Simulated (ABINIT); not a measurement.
# InGaN2 (P3m1) in ABINIT: single point with PBEsol

Aim: the single point of InGaN2 with PBEsol.

Program: ABINIT 10.8.3 (patched build). These are calculated values, not measurements. Logs are shortened: lines on timing, memory, paths and dates and some standing lists are left out, and cuts for length are marked. The log counts tension as positive stress, the text compression.

## (1) The structure

It takes space group P3m1 (No. 156, trigonal). Conventional cell: a = 3.399 Å, b = 3.399 Å, c = 5.552 Å, α = 90.00°, β = 90.00°, γ = 120.00°. In (site symmetry 3m) has 4 N at 2.13 to 2.20 Å as nearest neighbours. Around Ga (site symmetry 3m) lie 4 N at 1.94 to 2.05 Å. Around N (site symmetry 3m) lie 3 Ga at 2.05 Å and 1 In at 2.20 Å. Around N (site symmetry 3m) lie 1 Ga at 1.94 Å and 3 In at 2.13 Å.

The cell comes from a database or a generator and needn't be the stable form of this composition.

## (2) Single point, PBEsol

The input, run.abi:

```
# Pseudopotentials
pp_dirpath "./"
pseudos "In.upf, Ga.upf, N.upf"

# Structure
acell 3*1.0 Angstrom
rprim
     3.3992882054     0.0000000000     0.0000000000
    -1.6996441027     2.9438699407     0.0000000000
     0.0000000000     0.0000000000     5.5516130000
ntypat 3
znucl 49 31 7
natom 4
typat 1 2 3 3
xred
     0.0000000000     0.0000000000     0.9984020000
     0.6666666667     0.3333333333     0.4953560000
     0.0000000000     0.0000000000     0.6022240000
     0.6666666667     0.3333333333     0.1456170000

# Plane-wave basis
ecut 42.0

# k points
kptopt 1
ngkpt 7 7 4
nshiftk 1
shiftk 0.0 0.0 0.0

# Exchange and correlation
ixc -116133

# Bands and occupations
nband 22
occopt 3
tsmear 0.05 eV

# SCF cycle
nstep 100
tolvrs 1.0e-10

# Output
iomode 3
prtwf 0
prteig 0
prtebands 0
prtden 1
prtvha 1
prtvclmb 1
prtpot 1
prtelf 1
```

Potentials or basis: PseudoDojo NC SR PBEsol v0.4.1 standard.

Command:

```console
$ abinit run.abi > log 2>&1
```

run.abo:

```text
.Version 10.8.3 of ABINIT
 Symmetries : space group P3 m 1 (#156); Bravais hP (primitive hexag.)
================================================================================
 Values of the parameters that define the memory need of the present run
     intxc =       0    ionmov =       0      iscf =       7    lmnmax =       6
     lnmax =       6     mgfft =      64  mpssoang =       3    mqgrid =    3061
     natom =       4  nloc_mem =       1    nspden =       1   nspinor =       1
    nsppol =       1      nsym =       6    n1xccc =    2501    ntypat =       3
    occopt =       3   xclevel =       2
       mpw =        4905          nfft =      102400          nkpt =          28
================================================================================
================================================================================

--------------------------------------------------------------------------------
------------- Echo of variables that govern the present computation ------------
--------------------------------------------------------------------------------
 -outvars: echo values of preprocessed input variables --------
            acell      1.8897261259E+00  1.8897261259E+00  1.8897261259E+00 Bohr
              amu      1.14820000E+02  6.97230000E+01  1.40067400E+01
             ecut      4.20000000E+01 Hartree
              ixc     -116133
         kptrlatt        7    0    0      0    7    0      0    0    4
          kptrlen      4.19641125E+01
            natom           4
            nband          22
            ngfft          40      40      64
             nkpt          28
            nstep         100
             nsym           6
           ntypat           3
           occopt           3
        prtebands           0
           prteig           0
           prtelf           1
           prtpot           1
         prtvclmb           1
           prtvha           1
            prtwf           0
            rprim      3.3992882054E+00  0.0000000000E+00  0.0000000000E+00
                      -1.6996441027E+00  2.9438699407E+00  0.0000000000E+00
                       0.0000000000E+00  0.0000000000E+00  5.5516130000E+00
          spgroup         156
           tolvrs      1.00000000E-10
           tsmear      1.83746611E-03 Hartree
            typat      1  2  3  3
           xangst      0.0000000000E+00  0.0000000000E+00  5.5427415224E+00
                       1.6996441027E+00  9.8128998023E-01  2.7500248092E+00
                       0.0000000000E+00  0.0000000000E+00  3.3433145873E+00
                       1.6996441027E+00  9.8128998023E-01  8.0840923022E-01
            xcart      0.0000000000E+00  0.0000000000E+00  1.0474263464E+01
                       3.2118618656E+00  1.8543693127E+00  5.1967937289E+00
                       0.0000000000E+00  0.0000000000E+00  6.3179489228E+00
                       3.2118618656E+00  1.8543693127E+00  1.5276720428E+00
             xred      0.0000000000E+00  0.0000000000E+00  9.9840200000E-01
                       6.6666666667E-01  3.3333333333E-01  4.9535600000E-01
                       0.0000000000E+00  0.0000000000E+00  6.0222400000E-01
                       6.6666666667E-01  3.3333333333E-01  1.4561700000E-01
            znucl       49.00000   31.00000    7.00000

================================================================================

 chkinp: Checking input parameters for consistency.

================================================================================
== DATASET  1 ==================================================================

--- !DatasetInfo
iteration_state: {dtset: 1, }
dimensions: {natom: 4, nkpt: 28, mband: 22, nsppol: 1, nspinor: 1, nspden: 1, mpw: 4905, }
cutoff_energies: {ecut:  42.0, pawecutdg:  -1.0, }
electrons: {nelect:   3.60000000E+01, charge:   0.00000000E+00, occopt:   3.00000000E+00, tsmear:   1.83746611E-03, }
meta: {optdriver: 0, ionmov: 0, optcell: 0, iscf: 7, paral_kgb: 0, }
...

 Real(R)+Recip(G) space primitive vectors, cartesian coordinates (Bohr,Bohr^-1):
 R(1)=  6.4237237  0.0000000  0.0000000  G(1)=  0.1556729  0.0898778  0.0000000
 R(2)= -3.2118619  5.5631079  0.0000000  G(2)=  0.0000000  0.1797556  0.0000000
 R(3)=  0.0000000  0.0000000 10.4910281  G(3)=  0.0000000  0.0000000  0.0953195
 Unit cell volume ucvol=  3.7490600E+02 bohr^3
 Angles (23,13,12)=  9.00000000E+01  9.00000000E+01  1.20000000E+02 degrees

 getcut: wavevector=  0.0000  0.0000  0.0000  ngfft=  40  40  64
         ecut(hartree)=     42.000   => boxcut(ratio)=   2.09109

--- Pseudopotential description ------------------------------------------------
- pspini: atom type   1  psp file is ./In.upf
12 -116133 2 -1 1940                          pspcod,pspxc,lmax,lloc,mmax
     nproj     2     2     2

- pspini: atom type   2  psp file is ./Ga.upf
12 -116133 2 -1 1902                          pspcod,pspxc,lmax,lloc,mmax
     nproj     2     2     2
[... 68 lines left out ...]
etotal    :  -1.63351212E+02
entropy   :   0.00000000E+00
fermie    :   1.98106090E-01
cartesian_stress_tensor: # hartree/bohr^3
- [  1.68013918E-04,   0.00000000E+00,   0.00000000E+00, ]
- [  0.00000000E+00,   1.68013917E-04,   0.00000000E+00, ]
- [  0.00000000E+00,   0.00000000E+00,   1.57662157E-04, ]
pressure_GPa:  -4.8416E+00
xred      :
- [  0.0000E+00,   0.0000E+00,   9.9840E-01, In]
- [  6.6667E-01,   3.3333E-01,   4.9536E-01, Ga]
- [  0.0000E+00,   0.0000E+00,   6.0222E-01,  N]
- [  6.6667E-01,   3.3333E-01,   1.4562E-01,  N]
cartesian_forces: # hartree/bohr
- [ -8.38344031E-29,  -4.35616337E-28,  -3.03834588E-04, ]
- [  2.51503209E-28,  -2.42009076E-28,   4.15749031E-04, ]
- [ -4.19172015E-28,   9.19634489E-28,   5.51045036E-04, ]
- [  2.51503209E-28,  -2.42009076E-28,  -6.62959479E-04, ]
force_length_stats: {min:   3.03834588E-04, max:   6.62959479E-04, mean:   4.83397034E-04, }
...

 Integrated electronic density in atomic spheres:
 ------------------------------------------------
 Atom  Sphere_radius  Integrated_density
    1        2.00000          9.91615851
    2        2.00000         10.79983499
    3        2.00000          5.01140615
    4        2.00000          5.13211819
================================================================================

 ----iterations are completed or convergence reached----

 Mean square residual over all n,k,spin=   11.850E-07; max=  46.006E-05
 reduced coordinates (array xred) for    4 atoms
       0.000000000000      0.000000000000      0.998402000000
       0.666666666667      0.333333333333      0.495356000000
       0.000000000000      0.000000000000      0.602224000000
       0.666666666667      0.333333333333      0.145617000000
 rms dE/dt=  3.0411E-03; max dE/dt=  6.9535E-03; dE/dt below (all hartree)
    1       0.000000000000      0.000000000000      0.003185934293
    2       0.000000000000      0.000000000000     -0.004363237689
    3       0.000000000000     -0.000000000000     -0.005782631888
    4       0.000000000000      0.000000000000      0.006953523631

 cartesian coordinates (angstrom) at end:
    1      0.00000000000000     0.00000000000000     5.54274152242600
    2      1.69964410270000     0.98128998023333     2.75002480922800
    3      0.00000000000000     0.00000000000000     3.34331458731200
    4      1.69964410270000     0.98128998023333     0.80840923022100

 cartesian forces (hartree/bohr) at end:
    1     -0.00000000000000    -0.00000000000000    -0.00030383458775
    2      0.00000000000000    -0.00000000000000     0.00041574903081
    3     -0.00000000000000     0.00000000000000     0.00055104503623
    4      0.00000000000000    -0.00000000000000    -0.00066295947929
 frms,max,avg= 2.8987477E-04 6.6295948E-04   0.000E+00  0.000E+00  1.528E-07 h/b

 cartesian forces (eV/Angstrom) at end:
    1     -0.00000000000000    -0.00000000000000    -0.01562380268359
    2      0.00000000000000    -0.00000000000000     0.02137867472978
    3     -0.00000000000000     0.00000000000000     0.02833587505489
    4      0.00000000000000    -0.00000000000000    -0.03409074710109
 frms,max,avg= 1.4905960E-02 3.4090747E-02   0.000E+00  0.000E+00  7.857E-06 e/A
 length scales=  1.889726125908  1.889726125908  1.889726125908 bohr
              =  1.000000000000  1.000000000000  1.000000000000 angstroms
 Fermi (or HOMO) energy (hartree) =   0.19811   Average Vxc (hartree)=  -0.41894
 Eigenvalues (hartree) for nkpt=  28  k points:
 kpt#   1, nband= 22, wtk=  0.00510, kpt=  0.0000  0.0000  0.0000 (reduced coord)
  -0.36068   -0.35206   -0.31078   -0.31078   -0.30803   -0.30593   -0.30593   -0.29797
  -0.29797   -0.28468   -0.28468   -0.23579   -0.04314    0.15101    0.15101    0.18230
   0.19309    0.19309    0.20103    0.30778    0.46213    0.51872
      occupation numbers for kpt#   1
   2.00000    2.00000    2.00000    2.00000    2.00000    2.00000    2.00000    2.00000
   2.00000    2.00000    2.00000    2.00000    2.00000    2.00000    2.00000    1.99963
   1.87738    1.87738    0.33854    0.00000    0.00000    0.00000
 prteigrs : prtvol=0 or 1, do not print more k-points.

--- !EnergyTerms
iteration_state     : {dtset: 1, }
comment             : Components of total free energy in Hartree
kinetic             :  1.18845195637880E+02
hartree             :  3.90500858373459E+01
xc                  : -4.66156388259688E+01
Ewald energy        : -1.09068775379166E+02
psp_core            :  5.78254112126910E+00
local_psp           : -1.16240878555135E+02
non_local_psp       : -5.51037193455232E+01
internal            : -1.63351189509298E+02
'-kT*entropy'       : -2.29182393573522E-05
total_energy        : -1.63351212427538E+02
total_energy_eV     : -4.44501293511502E+03
band_energy         : -6.14433754105926E+00
...

 Cartesian components of stress tensor (hartree/bohr^3)
  sigma(1 1)=  1.68013918E-04  sigma(3 2)=  0.00000000E+00
  sigma(2 2)=  1.68013917E-04  sigma(3 1)=  0.00000000E+00
  sigma(3 3)=  1.57662157E-04  sigma(2 1)=  0.00000000E+00

-Cartesian components of stress tensor (GPa)         [Pressure= -4.8416E+00 GPa]
- sigma(1 1)=  4.94314012E+00  sigma(3 2)=  0.00000000E+00
- sigma(2 2)=  4.94314011E+00  sigma(3 1)=  0.00000000E+00
- sigma(3 3)=  4.63858080E+00  sigma(2 1)=  0.00000000E+00

== END DATASET(S) ==============================================================
================================================================================

 -outvars: echo values of variables after computation  --------
            acell      1.8897261259E+00  1.8897261259E+00  1.8897261259E+00 Bohr
           etotal     -1.6335121243E+02
            fcart     -8.3834403091E-29 -4.3561633672E-28 -3.0383458775E-04
                       2.5150320927E-28 -2.4200907596E-28  4.1574903081E-04
                      -4.1917201546E-28  9.1963448864E-28  5.5104503623E-04
                       2.5150320927E-28 -2.4200907596E-28 -6.6295947929E-04
            rprim      3.3992882054E+00  0.0000000000E+00  0.0000000000E+00
                      -1.6996441027E+00  2.9438699407E+00  0.0000000000E+00
                       0.0000000000E+00  0.0000000000E+00  5.5516130000E+00
           strten      1.6801391774E-04  1.6801391733E-04  1.5766215673E-04
                       0.0000000000E+00  0.0000000000E+00  0.0000000000E+00
           xangst      0.0000000000E+00  0.0000000000E+00  5.5427415224E+00
                       1.6996441027E+00  9.8128998023E-01  2.7500248092E+00
                       0.0000000000E+00  0.0000000000E+00  3.3433145873E+00
                       1.6996441027E+00  9.8128998023E-01  8.0840923022E-01
             xred      0.0000000000E+00  0.0000000000E+00  9.9840200000E-01
                       6.6666666667E-01  3.3333333333E-01  4.9535600000E-01
                       0.0000000000E+00  0.0000000000E+00  6.0222400000E-01
                       6.6666666667E-01  3.3333333333E-01  1.4561700000E-01
 Calculation completed.
```

It took 4.4 min on 1 thread of Arm Neoverse N1, shared host; peak memory 0.13 GiB.

What came out:

```yaml
Free_energy: -4445.0129 eV
Pressure: -4.8 GPa
Largest_force: 0.034 eV/Å
Band_gap_on_the_k_mesh: 0.22 eV, direct
Valence_electrons_inside_the_program's_atomic_spheres: In 9.92; Ga 10.80; N 5.01, 5.13
```

Forces on the atoms (eV/Å):
```
In   0.000  0.000 -0.016
Ga   0.000  0.000  0.021
N    0.000  0.000  0.028
N    0.000  0.000 -0.034
```

Caveat: spin-orbit coupling is left out, which moves the levels of the heavy elements. As with any semilocal functional, this PBEsol gap is likely too small.
